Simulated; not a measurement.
## Does this entry for Ca2Mg5Si8H2O24 lie near equilibrium?

The cell is a COD entry, atoms as given.

```yaml
crystal:
  lattice:
    - [4.91795, -9.02250, 0.00000]
    - [4.91795, 9.02250, 0.00000]
    - [-1.34308, 0.00000, 5.10136]
  atoms:
    - { symbol: Ca, position: [0.72200, 0.27800, 0.50000] }
    - { symbol: Ca, position: [0.27800, 0.72200, 0.50000] }
    - { symbol: Mg, position: [0.91220, 0.08780, 0.50000] }
    - { symbol: Mg, position: [0.08780, 0.91220, 0.50000] }
    - { symbol: Mg, position: [0.82350, 0.17650, 0.00000] }
    - { symbol: Mg, position: [0.17650, 0.82350, 0.00000] }
    - { symbol: Mg, position: [0.00000, 0.00000, 0.00000] }
    - { symbol: Si, position: [0.19670, 0.36450, 0.29720] }
    - { symbol: Si, position: [0.63550, 0.80330, 0.70280] }
    - { symbol: Si, position: [0.80330, 0.63550, 0.70280] }
    - { symbol: Si, position: [0.36450, 0.19670, 0.29720] }
    - { symbol: Si, position: [0.11730, 0.45950, 0.80470] }
    - { symbol: Si, position: [0.54050, 0.88270, 0.19530] }
    - { symbol: Si, position: [0.88270, 0.54050, 0.19530] }
    - { symbol: Si, position: [0.45950, 0.11730, 0.80470] }
    - { symbol: H, position: [0.19600, 0.19600, 0.76400] }
    - { symbol: H, position: [0.80400, 0.80400, 0.23600] }
    - { symbol: O, position: [0.02620, 0.19760, 0.21800] }
    - { symbol: O, position: [0.80240, 0.97380, 0.78200] }
    - { symbol: O, position: [0.97380, 0.80240, 0.78200] }
    - { symbol: O, position: [0.19760, 0.02620, 0.21800] }
    - { symbol: O, position: [0.94780, 0.28960, 0.72440] }
    - { symbol: O, position: [0.71040, 0.05220, 0.27560] }
    - { symbol: O, position: [0.05220, 0.71040, 0.27560] }
    - { symbol: O, position: [0.28960, 0.94780, 0.72440] }
    - { symbol: O, position: [0.10850, 0.10850, 0.71550] }
    - { symbol: O, position: [0.89150, 0.89150, 0.28450] }
    - { symbol: O, position: [0.88320, 0.38700, 0.20690] }
    - { symbol: O, position: [0.61300, 0.11680, 0.79310] }
    - { symbol: O, position: [0.11680, 0.61300, 0.79310] }
    - { symbol: O, position: [0.38700, 0.88320, 0.20690] }
    - { symbol: O, position: [0.21220, 0.48100, 0.10050] }
    - { symbol: O, position: [0.51900, 0.78780, 0.89950] }
    - { symbol: O, position: [0.78780, 0.51900, 0.89950] }
    - { symbol: O, position: [0.48100, 0.21220, 0.10050] }
    - { symbol: O, position: [0.22520, 0.46280, 0.58910] }
    - { symbol: O, position: [0.53720, 0.77480, 0.41090] }
    - { symbol: O, position: [0.77480, 0.53720, 0.41090] }
    - { symbol: O, position: [0.46280, 0.22520, 0.58910] }
    - { symbol: O, position: [0.33770, 0.33770, 0.29280] }
    - { symbol: O, position: [0.66230, 0.66230, 0.70720] }
```

Atoms are numbered from 1 in the order listed; like atoms form one site, named after its first atom.

The numbers come from a DFT calculation (PBE, plane waves and PAW, scalar-relativistic, 420 eV cutoff, Γ-centred 3×3×5 k-points, Fermi–Dirac smearing 0.02 eV).

**Question.** Do the atoms and the cell lie near the calculated equilibrium?

**Answer.** No. The largest force is 11 eV/Å, on atom 16 (H: 1 O at 0.83 Å), and the pressure is 7.8 GPa, with principal stresses up to 12 GPa in size. Bonds to hydrogen as short as 0.83 Å are the usual result of locating hydrogen with X-rays, and they can account for much of this: hydrogen has to be relaxed before the gradients can be taken for those of the compound.

The run behind this (41 atoms in its input) took 33 s of wall time on 4 threads of Intel Xeon 6975P-C (Granite Rapids). Command: `dft run input.yaml --threads 4 --pin off --max-ram 8192MiB --backend cpu --events-out ev --progress --plain --runs-dir out`. The host was shared, so the time is rough. The program was a development build.
